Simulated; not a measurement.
Crystal: SiS2.

```
S Si
1.0
    -2.78200    4.77250    2.77600
     2.78200   -4.77250    2.77600
     2.78200    4.77250   -2.77600
S Si
4 2
Direct
  0.38180 0.70880 0.09060
  0.61820 0.29120 0.90940
  0.88180 0.79120 0.67300
  0.11820 0.20880 0.32700
  0.25000 0.25000 0.00000
  0.75000 0.75000 0.00000
```

Base run:

```yaml
Program: an electronic-structure code
Functional: PBEsol
Potentials_or_basis: all-electron LAPW, scalar-relativistic
Cutoff: 251 eV
Density_cutoff: 1003 eV
Basis_error_allowed: 0.002 eV/atom
k_mesh: 7 × 7 × 7
Occupations: fermi-dirac, width 0.05 eV
Spin: no spin polarisation
```

Its results: band gap on the k mesh 2.69 eV, indirect (least direct gap 3.08 eV); pressure 0.8 GPa; largest force 0.180 eV/Å.

The run is repeated on the same cell with these changes: functional from PBEsol to r2SCAN. What comes out?

Band gap on the k mesh 3.17 eV, indirect (least direct gap 3.56 eV); pressure 0.6 GPa; largest force 0.017 eV/Å.

r2SCAN gives the wider gap, since meta-GGAs in the generalised Kohn-Sham scheme recover part of the derivative discontinuity.

A k mesh can miss the band edges.

Not every run made on this cell is shown here.

Wall time of the runs with 6 atoms in the input: r2SCAN band structure, 86 s; PBEsol band structure, 96 s. They ran on 4 threads of Intel Xeon at 2.5 GHz (Skylake/Cascade Lake). This isn't a like-for-like benchmark. The hosts were shared with other jobs. The program was a development build.
